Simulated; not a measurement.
Settings and field gradients in BaPbO3

Cell: a COD entry, taken as it stands.

Space group Imma (No. 74); a = 6.0070, b = 8.4760, c = 6.0630 Å.

```
site  Wyckoff  site symmetry       x       y       z
  Ba       4e            mm2  0.5000  0.7500  0.4967
  Pb       4b          2/m..  0.0000  0.0000  0.5000
  O5       8g            .2.  0.2500  0.9687  0.2500
  O9       4e            mm2  0.0000  0.2500  0.4453
```

One atom of each set is listed; the run and its k-mesh use a cell of 10 atoms with edges of 6.01, 6.01, 6.01 Å.

Reference run. Level of theory: DFT, PBE, plane waves and PAW, scalar-relativistic, 420 eV cutoff, Γ-centred 7×7×7 k-points, Fermi–Dirac smearing 0.02 eV.

It gives V_zz (10²¹ V/m²) O5 12.17 (η 0.07), Ba -3.78 (η 0.66), Pb -1.51 (η 0.99), among others. Each of these runs changes the input as listed (caps on SCF iterations aside):

A. accuracy: not typed → low; basis.ecutwfc: not typed → 550 eV
B. scf.mixing.preconditioner: not typed → kerker_dos; hamiltonian.xc: pbe → pbesol
C. scf.lower_state_search: not typed → light; magnetization: not typed → {spin_polarized: true}

**Question.** Which of these changes matter for the gradients?

**Answer.** 

| run | O5 V_zz (η) | Ba V_zz (η) | Pb V_zz (η) | largest change of a gradient tensor, all atoms | note |
| --- | --- | --- | --- | --- | --- |
| A | 12.19 (0.07) | -3.78 (0.66) | -1.51 (0.99) | 0.02 | converged |
| B | 12.04 (0.08) | -3.73 (0.65) | -1.52 (0.96) | 0.15 | converged; another functional |
| C | 12.17 (0.07) | -3.78 (0.66) | -1.51 (0.99) | 0.00 | converged |

Run B moves them most, on O9 (V_zz from 12.09 to 11.94); against its own size the tensor moves most on Pb among sites above 0.3 (by 0.03, V_zz from -1.51 to -1.52).

In run B the shift comes from hamiltonian.xc: the other keys steer the path to self-consistency or leave the density as it is.

On the reference run: At this cell the PBE pressure is 7 GPa, so with PBE the cell would grow if it were relaxed. The largest force is 0.3 eV/Å, so the atoms aren't at the calculated equilibrium and relaxing them would move these values. Spin–orbit coupling is left out, which by the program's warning shifts gradients at and beside heavy atoms such as Pb by some per cent, and by up to a factor of two. With a gap of 0.2 eV on this mesh, the gradients can still move by some per cent as the k-mesh gets denser.

Time and hardware: 4 timed runs behind this (inputs of 10 atoms) took 6.3 to 10 s of wall time each, on 4 threads of Intel Xeon 6975P-C (Granite Rapids). Launch command: `dft run input.yaml --threads 4 --pin off --max-ram 10240MiB --backend cpu --events-out ev --progress --plain --runs-dir out`. The hosts were shared with other jobs. The program was a development build.
